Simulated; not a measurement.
Space group P6_3/mmc (No. 194). a = 3.330 Å, b = 3.330 Å, c = 5.090 Å, α = 90.00°, β = 90.00°, γ = 120.00°
```tsv
atom	site	symmetry	x	y	z
Fe	2a	-3m.	0.0000	0.0000	0.0000
S	2c	-6m2	0.3333	0.6667	0.2500
```

Equation of state of this FeS structure (not necessarily the ground state), with shape and atoms relaxed at each volume where symmetry leaves them free. It has no gap at any of these volumes. Computed with DFT PBE, scalar-relativistic, plane waves, PAW.

Cutoff 420 eV; k points 15×15×8 on the computed 4-atom cell (Γ-centred); Gaussian smearing, width 0.10 eV; no spin polarisation.

| V (Å³/atom) | E − E(largest V) (meV/atom) | P (GPa) |
| --- | --- | --- |
| 10.756 | 66.68 | 30.50 |
| 11.122 | 8.44 | 20.79 |
| 11.489 | -29.38 | 12.63 |
| 11.856 | -50.05 | 5.78 |
| 12.222 | -56.32 | 0.02 |
| 12.589 | -50.46 | -4.83 |
| 12.956 | -34.43 | -8.89 |
| 13.445 | 0.00 | -13.32 |

**Question.** Fit a third-order Birch–Murnaghan equation to E(V).

**Answer.** V0 = 12.22 Å³/atom, B0 = 176 GPa, B0' = 4.8.

Spin polarisation was left out, and a magnetic state may lie lower.

Cost: 8 runs of about 3.3 core-minutes in all, on Arm Neoverse V2 (shared hosts).